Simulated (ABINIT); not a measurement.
## MnPt in ABINIT: convergence with pawecutdg

Crystal: MnPt.

```
CELL_PARAMETERS angstrom
2.83000 0.00000 0.00000
0.00000 2.83000 0.00000
0.00000 0.00000 3.66000
ATOMIC_POSITIONS crystal
Pt 0.50000 0.50000 0.50000
Mn 0.00000 0.00000 0.00000
```

- Program: ABINIT 10.8.3 (patched build)
- Task: single point
- Functional: PBE
- Potentials or basis: JTH PAW PBE v2.0
- Cutoff: 707 eV
- k mesh: 6 × 6 × 5
- Occupations: cold (ABINIT), width 0.1 eV
- Spin: collinear spin, ferromagnetic start
- Starting moments: [0.0, 4.0] μB

These are the settings of the first run; the series varies pawecutdg, with any setting tied to it.

Hardware: 1 thread of Arm Neoverse N1 (shared host).

```csv
pawecutdg,energy less the tightest run (meV/atom),SCF cycles,CPU time (s),peak memory (GiB)
26 Ha,-0.26,27,150,0.14
31.2,-0.17,26,140,0.15
39,0.04,26,140,0.15
46.8,0.04,26,140,0.16
57.2,0.02,29,160,0.17
70.2,0.00,26,140,0.18
85.8,0.00,28,150,0.19
```

Against the tightest run, the energy stays within 1 meV/atom from 26 Ha on. The tightest run that finished is the yardstick and may itself not be fully converged.

Caveat, for the tightest run too: the k mesh is coarse (spacing up to 0.37 Å⁻¹), so the values aren't converged. The run has no spin-orbit coupling, so splittings on Pt are missing.
